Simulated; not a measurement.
# CoTe2 (P-3m1): which magnetic order lies lowest, part 2 of 2

Which of a few magnetic orders of CoTe2 (P-3m1) is lowest at one geometry?

DFT PBE, scalar-relativistic, plane waves, PAW. The runs add the D3(BJ) dispersion term to the functional named.

**8. No spin polarisation**

Input file input.yaml:

```yaml
crystal:
  lattice:
    - [3.73747005, 0.0, 0.0]
    - [-1.868735025, 3.2367440092, 0.0]
    - [0.0, 0.0, 5.347653776]
  atoms:
    - { symbol: Co, position: [0.0, 0.0, 0.0] }
    - { symbol: Te, position: [0.6666666667, 0.3333333333, 0.7524656836] }
    - { symbol: Te, position: [0.3333333333, 0.6666666667, 0.2475343164] }
basis:
  ecutwfc: 420
  ecutrho_ratio: 4
kpoints:
  mp_grid: { grid: [10, 10, 6] }
hamiltonian:
  xc: pbe
  dispersion: d3bj
scf:
  occupations: { method: gaussian, width: 0.05 }
output:
  forces: true
  stress: true
  eigenvalues: true
```

On the command line:

```
> dft run input.yaml --threads 2 --pin off --max-ram 5120MiB --backend cpu --events-out ev --progress --plain --runs-dir out
```

The program printed, shortened:

```text
Warning: RAYON_NUM_THREADS=2 ignored (pool sized by the plan → 2); use --threads N
[...]
Pseudopotentials: kind: paw
Pseudopotential: Co, paw, valence charge 17, recommended cutoff 420 eV (normal), Co.paw
Pseudopotential: Te, paw, valence charge 16, recommended cutoff 420 eV (normal), Te.paw
Functional definition: PBE
[...]
Crystal: 3 atoms, lattice volume = 64.692 Å³
Basis set: ecut = 420 eV, 1253 PW (Γ), exchange–correlation on 50×50×72 points (8 copies of the dense FFT grid, shifted against one another)
Bands: 30, of which v1, the nominal top of the filled ones, is band 25 counted from 1 (24 counted from 0)
Symmetry: 12 space group operations
Space group: P-3m1 (ITA 164), of the structure as read, at distance tolerance 4.0e-5 Å
k-points: 72 of 600
[...]
SCF iter   1: F=—  HF=-19088.072597 eV  |F-HF|=—  |Δ(HF+E_count)|=         —  Δρ=7.75e-3  dr2=2.97e-2  ethr=1.77e-3  ⟨swp⟩=6.3  Hψ=9203  notcnv=0
[...]
SCF iter   7: F=-19088.070995 eV  HF=-19088.070995 eV  |F-HF|=1.16e-8  |Δ(HF+E_count)|=   8.67e-9  Δρ=4.32e-6  dr2=1.43e-8  ethr=2.04e-10  ⟨swp⟩=3.3  Hψ=8562  notcnv=0
[...]
SCF converged after 7 iterations
Free energy (F): -19088.070995 eV
[...]
E sigma→0 (E₀):  -19088.070180 eV
Entropy (-TS):   -0.001630 eV (-0.543 meV/atom)
Fermi energy:    13.070605 eV
[...]
--- Forces (eV/Å), atoms counted from 1 ---
  atom   1  Co    -0.00000000     0.00000000     0.00000000
  atom   2  Te     0.00000000     0.00000000     0.00013769
  atom   3  Te     0.00000000    -0.00000000    -0.00013769
[...]
--- Stress (GPa, compression-positive) ---
       -0.001376       0.000000       0.000000
        0.000000      -0.001376      -0.000000
        0.000000       0.000000       0.001310
  P = ⅓ Tr σ = -0.0005 GPa (-0.005 kbar)
--- Band table (eV; the first three rows and the last of 72) ---
[...]
```

It took 3.6 s on 2 threads of Arm Neoverse V2, shared host; peak memory 0.41 GiB.

This gives: volume 21.564 Å³/atom, pressure 0.00 GPa, no gap.

**9. The orders side by side**

Orders of one name are numbered as they were run above.

```
                                              order  above the lowest (meV/atom)  largest moment (μB)  pressure (GPa)  gap on the mesh (eV)  order kept
                                      ferromagnetic                          0.0                 0.00             0.0                  0.00          no
  antiferromagnetic, propagation vector (0, 0, 1/2)                          0.0                 0.00             0.0                  0.00          no
  antiferromagnetic, propagation vector (0, 1/2, 0)                          0.0                 0.00             0.0                  0.00          no
antiferromagnetic, propagation vector (0, 1/2, 1/2)                          0.0                 0.00             0.0                  0.00          no
                               no spin polarisation                          0.0                 0.00             0.0                  0.00         yes
```

The first row is the run of the earlier session that started with parallel moments (-6362.6901 eV/atom). A larger cell is measured against the parallel state in that same cell where that was run, so that mesh errors cancel.

The work goes on in this order: no spin polarisation, the lowest.

**10. Relaxing the chosen order**

input.yaml: that of step 8 with these lines changed.

```diff
@@ -23 +23,5 @@
   eigenvalues: true
+relax:
+  f_tol: 0.01
+  max_steps: 30
+  cell: { stress_tol: 0.05 }
```

On the command line:

```
> dft run input.yaml --threads 2 --pin off --max-ram 5120MiB --backend cpu --events-out ev --progress --plain --runs-dir out
```

The program printed, shortened:

```text
Warning: RAYON_NUM_THREADS=2 ignored (pool sized by the plan → 2); use --threads N
[...]
[... 4 set-up lines as earlier in the session ...]
[...]
Crystal: 3 atoms, lattice volume = 64.692 Å³
Basis set: ecut = 420 eV, 1253 PW (Γ), exchange–correlation on 50×50×72 points (8 copies of the dense FFT grid, shifted against one another)
Bands: 30, of which v1, the nominal top of the filled ones, is band 25 counted from 1 (24 counted from 0)
[... 2 set-up lines as earlier in the session ...]
k-points: 72 of 600
[...]
SCF iter   1: F=—  HF=-19088.072597 eV  |F-HF|=—  |Δ(HF+E_count)|=         —  Δρ=7.75e-3  dr2=2.97e-2  ethr=1.77e-3  ⟨swp⟩=6.3  Hψ=9203  notcnv=0
[...]
  atom   1  Co     0.00000000    -0.00000000     0.00000000
  atom   2  Te     0.00000000     0.00000000     0.00014814
  atom   3  Te     0.00000000    -0.00000000    -0.00014814
[...]
--- Stress (GPa, compression-positive) ---
       -0.001313       0.000000       0.000000
        0.000000      -0.001313      -0.000000
        0.000000       0.000000       0.001166
  P = ⅓ Tr σ = -0.0005 GPa (-0.005 kbar)
--- Band table (eV; the first three rows and the last of 72) ---
[...]
--- Relaxed structure (1 steps of the walk, 1 accepted, 1 SCFs on fresh bases) ---
  F+E_penalty+E_count = -19088.07099502 eV   max|allowed force component| = 1.481e-4 eV/Å   (the final SCF, on the basis selected at the relaxed cell)
  cell:  # Å, volume = 64.6918 Å³
    - [3.7374700500095286, 0.0, 0.0]
    - [-1.8687350250047643, 3.236744009191748, 0.0]
    - [0.0, 0.0, 5.347653776]
  atoms:
    - { symbol: Co, position: [0.0, 0.0, 0.0] }
    - { symbol: Te, position: [0.6666666666666666, 0.3333333333333333, 0.7524656835999999] }
    - { symbol: Te, position: [0.3333333333333333, 0.6666666666666666, 0.2475343164] }
```

Wall time 8.8 s (2 threads of Arm Neoverse V2, shared host); peak memory 0.42 GiB.

Relaxation path:

```
step  energy from step 1 (meV/atom)  largest force component (eV/Å)  pressure (GPa)  volume (Å³/atom)
   1                            0.0                           0.000            0.00            21.564
   2                            0.0                           0.000            0.00            21.564
```

Step 1 is the start. Step 2 repeats the geometry before it on a plane-wave basis chosen anew for the final cell, which leaves the energy as it was. The run keeps the 12 symmetry operations that it found, so it can't reach a distortion that breaks them.

This gives: volume 21.564 Å³/atom, pressure 0.00 GPa, no gap.

**11. Results**

What follows sums up all 2 parts.

```
                  quantity                      value
              orders tried                          5
                    lowest       no spin polarisation
      largest moment there                    0.00 μB
volume in the chosen order  21.56 Å³/atom at 0.00 GPa
```

What this shows: Of the orders that kept their pattern, the lowest is: no spin polarisation. Where the order wasn't kept, moments died or turned during the run, so that row belongs to another state than the one started. Only these orders were tried, at zero temperature; the one found in experiment may not be among them. A run loses the moments it was seeded with; other starts can end magnetic. Spin–orbit coupling is left out, though the cell holds Te; it can open a gap where p bands cross.
